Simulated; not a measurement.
## SrPd$_{5}$: how the axes shrink under pressure

SrPd$_{5}$, P6/mmm, a = 5.363 Å, c = 4.354 Å. The structure is a COD entry; whether it is the stable form wasn't checked. The program: PBEsol, PAW, 420 eV, Γ-centred 12×12×8 mesh on 6 atoms, Gaussian smearing 0.10 eV; no spin polarisation. Cell and atoms are relaxed at each pressure, and no other structure is tried, so the rows at high pressure may lie past a change of phase. y = 100 ln(c/c0) with c0 = 4.3537 Å, so nearly a change in per cent. The pressures are the targets, met within 0.03 GPa.

```tsv
P (GPa)	y	100 ln(a/a0)
-3.0	?	?
0.0	0.00	0.00
3.0	-0.51	-0.83
8.0	-1.22	-2.11
15.0	-2.13	-3.53
30.0	-3.70	-5.96
60.0	-5.91	-9.44
```

Q: Fit y = c1 P + c2 P² to the other rows, give the linear compressibility along c, and predict the missing y.

A: Least squares on the rows shown. y = −0.1529 P + 0.0009104 P². The linear compressibility along c is −c1/100 = 1.53 per TPa, against 2.53 along a from the same fit to the last column (its missing entry is 0.97): the crystal is softer along a at low pressure. The runs next to zero pressure give 1.79 and 3.02, so a parabola over the whole range misstates the start. With a term in P³ added, the coefficient of P becomes -0.1664, 9 % more, which shows how far this figure hangs on the form. At P = -3.0 the fit asked for gives 0.47. The run gave 0.55, so the fit is 0.08 too low, within twice the rms miss on the fitted rows (0.05).

The mesh isn't the same in all rows (12×12×8, 12×12×10).

Cost: 7 of the runs behind this (inputs of 6 atoms) took 1.8 to 2.8 min of wall time each (median 2 min), on one thread of Intel Xeon Platinum 8124M (Skylake/Cascade Lake) or Intel Xeon Platinum 8259CL (Skylake/Cascade Lake). Of these: PBEsol cell relaxation, 2.8 min. Launch command: `dft run input.yaml --threads 1 --pin off --max-ram 2560MiB --backend cpu --events-out ev --progress --plain --runs-dir out`. The hosts were shared with other jobs. The program was a development build.
